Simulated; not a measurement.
# TiO2: starts and ends of a spin-polarised SCF, part 1 of 2

How much does the result for TiO2 depend on the starting moments? The same cell is run from several starts. We look at TiO2: its deposited structure (space group I4_1/amd), with 6 atoms per cell. Source: COD entry 9009086.

Method: DFT PBE, PAW, plane waves, scalar-relativistic.

**What is known from experiment.**

**Q: What are the cell and the bond lengths?**

A: Anatase is tetragonal, space group I4₁/amd, with compiled cell edges a = 3.7842 Å and c = 9.5146 Å [6]. A compiled EXAFS result, taken at the Ti K edge, puts the six nearest oxygens at an average of 1.97 Å from titanium [7]; the shell in fact consists of four shorter and two slightly longer bonds. The handbook density of 3.84 g/cm³ [8] is a little over 1% below what this cell implies for stoichiometric TiO₂. The density therefore suits a rough check only.

**Q: Where does direct optical absorption set in?**

A: Ellipsometry at 20 K on an undoped single crystal shows a sharp peak at 3.79 eV for light polarized perpendicular to c, with an Urbach tail below it, and a broader feature at 4.61 eV [5]. For light polarized along c the peak is at 4.13 eV [5]. The 3.79 and 4.13 eV peaks stay in place in a crystal n-doped to 2 × 10¹⁹ cm⁻³ [5]. The source reports strongly bound excitons in anatase [5], so the 3.79 eV peak is not the direct quasiparticle gap, which lies higher by roughly 0.2 eV. The smallest gap is indirect and lies below the peak.

**Q: Where are the Raman lines?**

A: In a commercial powder with crystallites of about 200 nm, excited at 514.5 nm, the Eg modes are at 143.0 (at 298 K), 197.8 and 638.4 cm⁻¹, and the lower B1g mode is at 394.8 cm⁻¹, all at room temperature and within ±0.6 cm⁻¹ [2]. A single position, 516.1 cm⁻¹, is given for both A1g and the upper B1g mode [2], so it cannot test the splitting between them.

**Q: How do the infrared modes respond to strain?**

A: Single-crystal values quoted from earlier work put the two transverse Eu modes at 262.0 and 435 cm⁻¹, and the A2u mode at 367 cm⁻¹ [9]. Epitaxial films on (110) NdGaO₃, stretched in the plane and compressed along c, have lower Eu frequencies at room temperature. In a 20 nm film strained by 1.67% along a and 1.44% along b, the lower mode is at 242.7 or 244.6 cm⁻¹, depending on polarization, and the upper one at 425.8 or 424.9 cm⁻¹ [9]. In films of 80 and 100 nm, with strains of 0.8% or less, the lower mode lies between 252.8 and 257.3 cm⁻¹ [9]. The source regards the shifts in these two films as equal within error, and argues from the small Eu shifts that a dramatic softening of the A2u mode is unlikely [9].

**Q: What is its thermochemistry at room temperature?**

A: Compiled values give an enthalpy of formation from the elements of −224.6 kcal/mol at 298.15 K [1], a standard entropy of 49.9 J/(mol K) at 298 K [3] and a heat capacity Cp of 55.3 J/(mol K) at 298.15 K [4]. The enthalpy is too coarse a test for the energy difference between anatase and rutile, which is only a few kJ/mol.

Sources

[1] a printed reference work, on thermochemical properties of inorganic elements and compounds
[2] "Contactless Temperature Sensing at the Microscale Based on Titanium Dioxide Raman Thermometry" (2021, doi:10.3390/bios11040102)
[3] a printed reference work, on thermochemistry of titanium hydride, halides, oxides, carbide, nitride
[4] a printed reference work, on heat capacities of inorganic compounds
[5] "Strongly bound excitons in anatase TiO2 single crystals and nanoparticles" (2016, arXiv:1601.01244)
[6] a printed reference work, on octahedral connectivity and titanium dioxide polymorph structures
[7] a printed reference work, on structure of silica sonogels and aerogels
[8] a printed reference work, on physical properties and thermochemistry of common oxides
[9] "No clear evidence of ferroelectric order in tensile-strained anatase-TiO2 thin films grown on (110) NdGaO3 substrates" (2016, arXiv:1602.02571)

This is context; the session makes no direct comparison.

## (1) The system as given

The structure is tetragonal, space group I4_1/amd (No. 141). Conventional cell: a = 3.785 Å, b = 3.785 Å, c = 9.514 Å, α = 90.00°, β = 90.00°, γ = 90.00°. Around Ti (site symmetry -4m2) lie 6 O at 1.94 to 1.97 Å. O (site symmetry 2mm) has 3 Ti at 1.94 to 1.97 Å in its first shell of neighbours.

Structure file:

```xyz
6
Lattice="-1.8925 1.8925 4.7570 1.8925 -1.8925 4.7570 1.8925 1.8925 -4.7570" Properties=species:S:1:pos:R:3 pbc="T T T"
Ti    0.0000    0.0000    0.0000
Ti    0.0000    1.8925    2.3785
O     0.0000    0.0000    1.9656
O     0.0000    1.8925    4.3441
O     0.0000    1.8925    0.4129
O     0.0000    0.0000    7.5484
```

In tables a label like O6 counts atoms in the order of input.yaml; a structure file may count by element.

First come: parallel moments, plain SCF; opposed moments +-, plain SCF; no spin polarisation; spin on, no moments given (the program may seed its own), plain SCF. What is tried next depends on their ends.

A plain SCF has the search for lower states switched off and ends at the first converged state. 

Moments by site are taken inside atomic spheres; the rest lies between them.

## (2) Parallel moments, plain SCF

Input file input.yaml:

```yaml
crystal:
  lattice:
    - [-1.8925, 1.8925, 4.757]
    - [1.8925, -1.8925, 4.757]
    - [1.8925, 1.8925, -4.757]
  atoms:
    - { symbol: Ti, position: [0.0, 0.0, 0.0], spin: 1.0 }
    - { symbol: Ti, position: [0.75, 0.25, 0.5], spin: 1.0 }
    - { symbol: O, position: [0.2066, 0.2066, 0.0] }
    - { symbol: O, position: [0.9566, 0.4566, 0.5] }
    - { symbol: O, position: [0.5434, 0.0434, 0.5] }
    - { symbol: O, position: [0.7934, 0.7934, 0.0] }
magnetization:
  spin_polarized: true
hamiltonian:
  xc: pbe
  pseudopotentials: { kind: paw }
basis:
  ecutwfc: 420
kpoints:
  mp_grid: { grid: [5, 5, 7] }
scf:
  occupations: { method: fermi_dirac, width: 0.03 }
  lower_state_search: "off"
output:
  forces: true
  stress: true
  write_density: true
  write_potential: true
  elf: true
  volumetric_format: npy
```

Command:

```bash
$ dft run input.yaml --threads 2 --pin off --max-ram 5120MiB --backend cpu --events-out ev --progress --plain --runs-dir out
```

What it wrote:

```text
Warning: crystal.symmetry: narrowed to the stabiliser of the k-point mesh — unitary ops 16 → 4; excluded 12 operations that carry a point of the 5×5×7 mesh (shift [0, 0, 0]) off the mesh (the run samples exactly the mesh kpoints.mp_grid names, as under crystal.symmetry.detect: false, and its converged state has the mesh's symmetry, not the crystal's; ε∞, the Born charges and the force constants of a linear response (`dielectric:` by the response, `phonons.method: dfpt`) are averaged over those of the crystal's operations that the state keeps within a tolerance, where `mesh_tensors`, `unaveraged_element` or `gamma_mean_max_change_ev_ang2` stands beside them; a row that `dielectric.field_direction` solves alone is averaged likewise, with nothing beside; a Γ-centred mesh of equal divisions is mapped onto itself by every operation and keeps the whole group, as does a half-shifted one under kpoints.further_shifts: images)
Engine: dft, aarch64-unknown-linux-gnu
Pseudopotentials: kind: paw
Pseudopotential: Ti, paw, valence charge 12, recommended cutoff 420 eV (normal), Ti.paw
Pseudopotential: O, paw, valence charge 6, recommended cutoff 420 eV (normal), O.paw
Functional definition: PBE
  parameter kappa = 0.804
  parameter beta = 0.06672455060314922
  exchange = pbe_x(kappa = kappa, mu = beta*pi^2/3)
  correlation = pbe_c(beta = beta)
Crystal: 6 atoms, lattice volume = 68.150 Å³
Basis set: ecut = 420 eV, 1323 PW (Γ), exchange–correlation on 80×80×80 points (8 copies of the dense FFT grid, shifted against one another)
Bands: 31, of which v1, the nominal top of the filled ones, is band 24 counted from 1 (23 counted from 0)
Symmetry: 4 space group operations
k-points: 54 of 175
Non-local potential: Ti, projectors of the file, l = 0: 3, l = 1: 2, l = 2: 3, l = 3: 1
Non-local potential: O, projectors of the file, l = 0: 2, l = 1: 2, l = 2: 1
PAW form: soft (Blöchl's): semilocal exchange-correlation on the pseudo side does not see the compensation charge
PAW one-centre angular grid: Ti, 590 points (default); XC on 64 Gauss nodes
PAW one-centre angular grid: O, 110 points (default); XC on 64 Gauss nodes
Initial density: superposition of atomic densities (chi_scale 0.1, normalization cell, long waves kept (reshape's long-wave potential 0.00 eV rms))
Starting moments: Σ|m| = 2 μB on 2 of 6 sites
Initial wavefunctions: pseudopotential atomic-orbital guess
Functional: x = pbe(κ = 0.804, μ = 0.2195149727645171), c = pbe(β = 0.06672455060314922)
SCF iter   1: F=—  HF=-7277.633295 eV  |F-HF|=—  |Δ(HF+E_count)|=         —  Δρ=5.52e-2 (↑5.32e-2 ↓5.52e-2)  dr2=3.04e0  dr2_m=1.18e0  M=0.000 μB ∫|m|=0.441 μB  β_m=0.30  ethr=3.10e-3  ⟨swp⟩=5.9  Hψ=13596  notcnv=0
preconditioner: auto → none  [insulator: Δε(μ)=2.028 eV  Ē_g=10.155 eV  σ=0.030 eV  W_gap=1.00  n_scr=14 (ndim 8)  ℏωp=25.4 eV  f_vac=0.000  D(μ)=0.00/eV (n_scr^D=0)  ε∞_Penn≈7.3]
SCF iter   2: F=—  HF=-7277.290342 eV  |F-HF|=—  |Δ(HF+E_count)|=   3.43e-1  Δρ=4.28e-2 (↑2.90e-2 ↓4.28e-2)  dr2=8.68e-1  dr2_m=5.96e-1  M=0.000 μB ∫|m|=0.412 μB  β_m=0.30  ethr=3.10e-3  ⟨swp⟩=2.0  Hψ=6203  notcnv=0  defer=112
SCF iter   3: F=—  HF=-7277.310955 eV  |F-HF|=—  |Δ(HF+E_count)|=   2.06e-2  Δρ=2.78e-2 (↑2.78e-2 ↓2.45e-2)  dr2=3.36e-1  dr2_m=3.35e-1  M=0.000 μB ∫|m|=0.292 μB  β_m=0.30  ethr=1.81e-3  ⟨swp⟩=2.0  Hψ=5135  notcnv=0  defer=112
SCF iter   4: F=—  HF=-7277.385535 eV  |F-HF|=—  |Δ(HF+E_count)|=   7.46e-2  Δρ=1.87e-2 (↑1.87e-2 ↓1.69e-2)  dr2=3.19e-2  dr2_m=1.79e-1  M=0.000 μB ∫|m|=0.235 μB  β_m=0.30  ethr=7.01e-4  ⟨swp⟩=2.1  Hψ=5701  notcnv=0  defer=108
SCF iter   5: F=—  HF=-7277.425679 eV  |F-HF|=—  |Δ(HF+E_count)|=   4.01e-2  Δρ=1.28e-2 (↑1.21e-2 ↓1.28e-2)  dr2=7.59e-4  dr2_m=9.67e-2  M=0.000 μB ∫|m|=0.189 μB  β_m=0.30  ethr=6.65e-5  ⟨swp⟩=2.0  Hψ=6444  notcnv=0  defer=108
SCF iter   6: F=—  HF=-7277.440362 eV  |F-HF|=—  |Δ(HF+E_count)|=   1.47e-2  Δρ=9.30e-3 (↑9.13e-3 ↓9.30e-3)  dr2=2.60e-4  dr2_m=5.29e-2  M=0.000 μB ∫|m|=0.151 μB  β_m=0.30  ethr=1.58e-6  ⟨swp⟩=2.0  Hψ=5475  notcnv=0  defer=108
SCF iter   7: F=—  HF=-7277.448385 eV  |F-HF|=—  |Δ(HF+E_count)|=   8.02e-3  Δρ=6.86e-3 (↑6.86e-3 ↓6.82e-3)  dr2=6.71e-6  dr2_m=2.93e-2  M=0.000 μB ∫|m|=0.121 μB  β_m=0.30  ethr=5.42e-7  ⟨swp⟩=2.0  Hψ=5396  notcnv=0  defer=108
SCF iter   8: F=—  HF=-7277.452825 eV  |F-HF|=—  |Δ(HF+E_count)|=   4.44e-3  Δρ=5.12e-3 (↑5.11e-3 ↓5.12e-3)  dr2=8.96e-7  dr2_m=1.64e-2  M=0.000 μB ∫|m|=0.097 μB  β_m=0.30  ethr=1.40e-8  ⟨swp⟩=3.1  Hψ=7000  notcnv=0  defer=108
Mixer restart at iter 8: flushing history
spin-set hold released at iteration 8 (site moments contracting): the magnetisation degrees of freedom join the quasi-Newton model from the next iteration; the mixer history was flushed
SCF iter   9: F=—  HF=-7277.455334 eV  |F-HF|=—  |Δ(HF+E_count)|=   2.51e-3  Δρ=3.85e-3 (↑3.85e-3 ↓3.85e-3)  dr2=4.27e-7  dr2_m=9.26e-3  M=0.000 μB ∫|m|=0.078 μB  β_m=0.65  ethr=1.87e-9  ⟨swp⟩=4.1  Hψ=8358  notcnv=0  defer=108
SCF iter  10: F=—  HF=-7277.458798 eV  |F-HF|=—  |Δ(HF+E_count)|=   3.46e-3  Δρ=4.73e-4 (↑3.65e-4 ↓4.73e-4)  dr2=1.37e-5  dr2_m=1.09e-4  M=0.000 μB ∫|m|=0.013 μB  β_m=0.82  ethr=8.91e-10  ⟨swp⟩=4.6  Hψ=10536  notcnv=0  defer=108
SCF iter  11: F=—  HF=-7277.458910 eV  |F-HF|=—  |Δ(HF+E_count)|=   1.13e-4  Δρ=4.33e-4 (↑4.33e-4 ↓2.52e-4)  dr2=3.18e-4  dr2_m=7.45e-6  M=0.000 μB ∫|m|=0.004 μB  β_m=0.62  ethr=8.91e-10  ⟨swp⟩=4.0  Hψ=9541  notcnv=0  defer=108  recentre
SCF iter  12: F=—  HF=-7277.458860 eV  |F-HF|=—  |Δ(HF+E_count)|=   5.01e-5  Δρ=2.08e-4 (↑8.14e-5 ↓2.08e-4)  dr2=4.59e-5  dr2_m=5.21e-6  M=0.000 μB ∫|m|=0.003 μB  β_m=0.53  ethr=8.91e-10  ⟨swp⟩=4.0  Hψ=9106  notcnv=0  defer=108
SCF iter  13: F=—  HF=-7277.459101 eV  |F-HF|=—  |Δ(HF+E_count)|=   2.41e-4  Δρ=1.01e-5 (↑9.32e-6 ↓1.01e-5)  dr2=1.64e-8  dr2_m=4.59e-8  M=0.000 μB ∫|m|=0.000 μB  β_m=0.68  ethr=8.91e-10  ⟨swp⟩=3.0  Hψ=7040  notcnv=0  defer=108
iter 14 did not close the SCF: its close was put off for a magnetic moment that had not settled (scf_convergence_deferred on its scf_iter line)
SCF iter  14: F=-7277.459101 eV  HF=-7277.459101 eV  |F-HF|=3.26e-9  |Δ(HF+E_count)|=   8.36e-8  Δρ=2.73e-6 (↑2.31e-6 ↓2.73e-6)  dr2=1.97e-9  dr2_m=3.46e-9  M=0.000 μB ∫|m|=0.000 μB  β_m=0.73  ethr=3.41e-11  ⟨swp⟩=12.4  Hψ=20212  notcnv=0
SCF iter  15: F=-7277.459101 eV  HF=-7277.459101 eV  |F-HF|=1.00e-10  |Δ(HF+E_count)|=   4.97e-9  Δρ=5.70e-7 (↑4.88e-7 ↓5.70e-7)  dr2=1.80e-10  dr2_m=2.64e-11  M=0.000 μB ∫|m|=0.000 μB  ethr=4.10e-12  ⟨swp⟩=5.0  Hψ=17597  notcnv=0
WARN: the starting moments were not kept: the SCF closed with an absolute magnetisation of 4.7e-6 μB, where they sum to 2 μB in size (2 sites). That is at most 0.1 of that sum. Measured as dr2_m measures the in/out step, that magnetisation stands 3.2e-12 eV from none, at or under the dr2_threshold of 1.0e-7 eV: it is no larger than a step whose dr2_m would equal this threshold. The system may hold no moment; this SCF shows only that its start led to no more than that. To try another start: raise the starting moments (crystal.atoms[].spin, magnetization.per_species, magnetization.initial_magnetization, or on a non-collinear deck that types none of these the spinor_matrix: blocks that start its atoms; where the total moment is fixed, keep their sum and leave initial_magnetization as it is; typed ones take the place of any that the run laid by itself, positive ones on a crystal's lanthanoids without a Hubbard term where scf.initial_density.shell_occupations: [] is typed) or, if the notice of its spin-set hold's release reads "site moments contracting" or "site moments show no strong build", lengthen the hold (scf.mixing.spin_hold: { on: { confirm: 4 } }). Each may lead to a state that holds a moment. A second SCF, from the converged charge density, with the starting moments and any scf.initial_density.shell_occupations laid on it anew, would have followed, and was not run: the deck does not ask for one (magnetization.retry_lost_moments is false, the default). To let it run, set magnetization.retry_lost_moments: true and run the deck again, where that key's refused combinations let it; where memory then withholds it, that run's warning says so.
SCF 1 converged in 15 iterations: F = -7277.459101 eV  dr2 = 1.80e-10
SCF converged after 15 iterations
Magnetization: 0.0000 μB (24.0000 up, 24.0000 down)
Absolute magnetization: 0.0000 μB (∫|ρ↑−ρ↓|, with the PAW one-centre terms)
Spin contamination: 0.0000 ħ² per cell (⟨S²⟩ above its minimum at these occupations)
Per-site moments (μB) at R_I (Å): [(-6.499903348816121e-7, 0.7990210114819828), (-6.499903349496333e-7, 0.7990210114819828), (4.547691515498851e-7, 0.7990210114819828), (4.5476915158371463e-7, 0.7990210114819828), (4.5476915159107773e-7, 0.7990210114819828), (4.547691515417893e-7, 0.7990210114819828)]
Free energy (F): -7277.459101 eV
Harris-Foulkes:  -7277.459101 eV  (|F-HF|=1.00e-10)
Internal energy: -7277.459101 eV  (E = F + TS)
E sigma→0 (E₀):  -7277.459101 eV
Fermi energy:    8.398916 eV
--- Per-component energies (eV) ---
  E_band       = -455.279750
  E_kinetic    = 1249.028038
  E_local      = -3584.399205  (includes V_loc(G=0)·N_el)
  E_nonlocal   = 196.602065
  E_hartree    = 1392.123622
  E_xc         = -493.084143
  E_vxc        = -624.470237  (∫ρ·V_xc dr)
  E_paw        = -2722.399841  (= ΣΔE_a)
  E_vpaw       = -476.297670  (= ΣTr[D̂ρ^β])
  E_aug_tail   = 0.010090  (compensation charges beyond the density's cutoff)
  E_ewald      = -3315.339727
  E_smearing   = -0.000000  (= −TS)
  E_closure    = -0.000000  (closes the sum)
  Σ components = -7277.459101   (vs F -7277.459101, Δ=0.00e0)
--- Forces (eV/Å), atoms counted from 1 ---
  atom   1  Ti     0.00005716    -0.00005716    -0.00000000
  atom   2  Ti    -0.00005716     0.00005716     0.00000000
  atom   3  O      0.00001575    -0.00002914     0.33598697
  atom   4  O     -0.00002914     0.00001575     0.33598697
  atom   5  O     -0.00001575     0.00002914    -0.33598697
  atom   6  O      0.00002914    -0.00001575    -0.33598697
  max |Σ_I F_I| component: 5.55e-17 eV/Å
--- Stress (GPa, compression-positive) ---
        4.589673      -0.000944       0.000465
       -0.000944       4.589673       0.000465
        0.000465       0.000465       8.630932
  P = ⅓ Tr σ = 5.9368 GPa (59.368 kbar)
--- Band table (eV; the first three rows and the last of 108) ---
  k-point 0 ↑: bands = ["-48.9869", "-48.9248", "-25.4793", "-25.2283", "-25.2283", "-25.1548", "-25.1548", "-25.0723", "-10.3500", "-9.3037", "-9.1693", "-8.8099", "3.3205", "3.4380", "3.4380", "3.9343", "5.2279", "5.2279", "5.2655", "6.5584", "6.5879", "6.5879", "6.8567", "6.8567", "9.4650", "10.2096", "11.4143", "11.4143", "11.4145", "11.4145", "12.3952"]
  k-point 1 ↑: bands = ["-48.9831", "-48.9272", "-25.4768", "-25.2650", "-25.2400", "-25.1750", "-25.1542", "-25.0657", "-10.1599", "-9.1929", "-9.0890", "-8.7576", "3.0833", "3.2369", "3.2879", "3.9611", "4.8760", "5.3657", "5.4291", "6.0173", "6.1610", "6.1849", "6.6425", "7.0446", "10.2079", "10.2990", "10.7495", "11.1290", "11.1511", "11.3888", "12.9561"]
  k-point 2 ↑: bands = ["-48.9728", "-48.9341", "-25.4694", "-25.3397", "-25.2640", "-25.2209", "-25.1452", "-25.0675", "-9.6827", "-8.9702", "-8.8907", "-8.6482", "2.6435", "2.9204", "3.1742", "4.2043", "4.3622", "4.5637", "4.6533", "5.0646", "5.3982", "6.4772", "6.6607", "7.1043", "10.3536", "10.5427", "10.8642", "11.1353", "11.3558", "11.8014", "13.3161"]
  k-point 53 ↓: bands = ["-48.9576", "-48.9533", "-25.3371", "-25.2972", "-25.2488", "-25.2237", "-25.1313", "-25.1279", "-9.7277", "-9.5677", "-9.0811", "-8.9898", "3.0086", "3.5129", "3.6994", "3.7448", "4.9232", "5.1387", "5.5969", "5.9819", "6.0336", "6.4963", "6.8211", "6.8811", "10.0164", "10.3491", "10.9189", "10.9443", "11.1083", "11.7332", "12.5135"]
```

It took 17 s on 2 threads of Arm Neoverse V1, shared host; peak memory 0.48 GiB.

End: non-magnetic, a gap of 2.17 eV on the k-mesh.

The maps below are laid out on this run's own conventional cell (a, b, c = 3.785, 3.785, 9.514 Å).

Density in a lattice plane of the grid's cell (edges 3.79 and 9.51 Å, at 0.000 of the third edge), which holds Ti and O.

Ten even steps from ' ' (0.02 e/Å³) to '@' (10.02 e/Å³):
```
++--  ..==##==..  --
        ..::..      
::..              ..
##==..  --++--  ..==
==::  ..##@@##..  ::
        --++--      
                    
        ..::..      
        ==##==      
        ::==::      
                    
                    
                    
                    
==::              ::
##==              ==
::..              ..
                    
++--              --
@@##..  ::==::  ..##
```
Columns run along the first of these edges and rows up along the second, over one cell in 10 and 20 even steps from the bottom left corner. Atoms in the plane (fractional): Ti at (0.00, 0.00), Ti at (0.50, 0.75), O at (0.00, 0.21), O at (0.50, 0.96), O at (0.50, 0.54), O at (0.00, 0.79).

ELF in the same plane.

Ten even steps from ' ' (0.00) to '@' (0.83):
```
****::%%%%--%%%%::**
--::..++@@@@@@++..::
@@@@++..::--::..++@@
--%%%%::******::%%%%
@@@@++==++  **==++@@
%%##..::##**##::..##
....  ..::--::..  ..
    --%%@@@@@@%%--  
    ++@@%%--%%@@++  
    --%%@@@@@@%%--  
      ==##%%##==    
        ......      
....              ..
%%##==          ==##
@@@@%%--      --%%@@
--%%@@++      ++@@%%
@@@@%%--      --%%@@
--::..  ......  ..::
**##::..##%%##..::##
  ++==++@@@@@@++==**
```
Columns run along the first of these edges and rows up along the second, over one cell in 10 and 20 even steps from the bottom left corner. Atoms in the plane (fractional): Ti at (0.00, 0.00), Ti at (0.50, 0.75), O at (0.00, 0.21), O at (0.50, 0.96), O at (0.50, 0.54), O at (0.00, 0.79).

Both are smooth fields of the valence electrons: close to the nuclei they are not physical.

Maxima of ELF outside the ion cores: 0.84 in the shell around O, 0.6 Å from O.

## (3) Opposed moments +-, plain SCF

Changes to input.yaml since step 2:

```diff
@@ -7,3 +7,3 @@
     - { symbol: Ti, position: [0.0, 0.0, 0.0], spin: 1.0 }
-    - { symbol: Ti, position: [0.75, 0.25, 0.5], spin: 1.0 }
+    - { symbol: Ti, position: [0.75, 0.25, 0.5], spin: -1.0 }
     - { symbol: O, position: [0.2066, 0.2066, 0.0] }
@@ -27,5 +27 @@
   stress: true
-  write_density: true
-  write_potential: true
-  elf: true
-  volumetric_format: npy
```

Command:

```bash
$ dft run input.yaml --threads 2 --pin off --max-ram 5120MiB --backend cpu --events-out ev --progress --plain --runs-dir out
```

What it wrote, cut to the lines that bear on the results:

```text
Warning: crystal.symmetry: narrowed to the stabiliser of the k-point mesh — unitary ops 8 → 2; excluded 6 operations that carry a point of the 5×5×7 mesh (shift [0, 0, 0]) off the mesh (the run samples exactly the mesh kpoints.mp_grid names, as under crystal.symmetry.detect: false, and [...]
basis.fft_grid_basis auto: the FFT boxes are laid along the combinations [[1, 0, 1], [0, 1, 1], [0, 0, 1]] of the cell's own vectors, 3.785, 3.785 and 5.458 Å long. The dense box has 27×27×40 points. Along the cell's own vectors, as sized, it would have 40×40×40, 2.19 times as many. [...]
[... 10 lines as in an earlier run ...]
Basis set: ecut = 420 eV, 1323 PW (Γ), FFT grids on a1+a3, a2+a3, a3, exchange–correlation on 54×54×80 points (8 copies of the dense FFT grid, shifted against one another)
[... 1 line as in an earlier run ...]
Symmetry: 2 space group operations
k-points: 54 of 175 (time reversal used)
[... 6 lines as in an earlier run ...]
Starting moments: Σ|m| = 2 μB on 2 of 6 sites
[... 2 lines as in an earlier run ...]
[...]
SCF iter  17: F=-7277.459101 eV  HF=-7277.459101 eV  |F-HF|=1.54e-10  |Δ(HF+E_count)|=  6.12e-10  Δρ=4.50e-7 (↑4.50e-7 ↓2.50e-7)  dr2=2.02e-10  dr2_m=4.38e-11  M=0.000 μB ∫|m|=0.000 μB  ethr=3.22e-12  ⟨swp⟩=1.0  Hψ=8748  notcnv=0
WARN: the starting moments were not kept: the SCF closed with an absolute magnetisation of 5.1e-6 μB, where they sum to 2 μB in size (2 sites). That is at most 0.1 of that sum. Measured as dr2_m measures the in/out step, that magnetisation stands 4.1e-12 eV from none, at or under the [...]
SCF converged after 17 iterations
Magnetization: 0.0000 μB (24.0000 up, 24.0000 down)
Absolute magnetization: 0.0000 μB (∫|ρ↑−ρ↓|, with the PAW one-centre terms)
Spin contamination: 0.0000 ħ² per cell (⟨S²⟩ above its minimum at these occupations)
Per-site moments (μB) at R_I (Å): [(-5.155761850711913e-7, 0.7990210114819828), (5.010545548026482e-7, 0.7990210114819828), (3.610437552256073e-7, 0.7990210114819828), (-3.4868848534575175e-7, 0.7990210114819828), (-3.486884851870244e-7, 0.7990210114819828), (3.6104375521463817e-7, [...]
Free energy (F): -7277.459101 eV
[...]
E sigma→0 (E₀):  -7277.459101 eV
Fermi energy:    8.398916 eV
[... 28 lines left out: energy terms, forces, stress ...]
```

Run time: 23 s. Hardware: 2 threads of Arm Neoverse V1, shared host; peak memory 0.43 GiB.

Nothing new: the 17 iterations lead to the state found in step 2 (non-magnetic).

(Continued in part 2 of 2.)
